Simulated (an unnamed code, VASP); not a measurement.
# CdO in VASP and in the unnamed code

```
CELL_PARAMETERS angstrom
3.64389 0.00000 0.00000
-1.82195 3.15571 0.00000
0.00000 0.00000 5.72849
ATOMIC_POSITIONS crystal
Cd 0.33634 0.66832 0.00721
Cd 0.67135 0.33559 0.50584
O 0.32214 0.65185 0.38468
O 0.65250 0.32506 0.88577
```

Change from the starting cell: atoms moved at random, drawn with an rms of 0.05 Å.

Alike in both runs: task single point; functional PBE; k mesh 8 × 8 × 5; occupations fermi-dirac, width 0.05 eV; no spin polarisation.

|  | VASP | unnamed code |
| --- | --- | --- |
| version | VASP 6.6.1 | unnamed code |
| potentials or method | VASP PAW PBE potentials, release 64 (Cd, O) | unnamed-code PAW |
| plane-wave cutoff (eV) | 520 | 420 |
| valence electrons in the cell | 36 | 52 |

|  | VASP | unnamed code | unnamed code less VASP |
| --- | --- | --- | --- |
| gap on the k mesh at the Fermi level (eV) | none | none | - |
| pressure (GPa) | 4.1 | 2.9 | -1.24 |
| largest component of the traceless stress (GPa) | 2.35 | 2.18 | -0.168 |
| rms of the force components (eV/Å) | 0.249 | 0.229 | -0.0195 |

Atom by atom the forces differ by 0.020 eV/Å (rms over components). A gap of «none» marks a metal or a gap that the smearing closes. The functional is the same, so the differences come from potentials, cutoffs and numerics. The two sets of potentials don't hold the same shells in valence.

Caveats: the pressure holds a Pulay correction of +0.4 GPa for the finite cutoff (unnamed code).

How long it took:

- unnamed code: 27 s of wall time on 1 thread of an Intel Xeon at 2.3 GHz, started by `dft run input.yaml --threads 1 --pin off --max-ram 3584MiB --backend cpu --events-out ev --progress --plain --runs-dir out`.

Each time is that of a single run on a host shared with other jobs, which can slow it. A run may also have computed things that aren't shown. The unnamed code was a development build. These times show the scale of the cost.
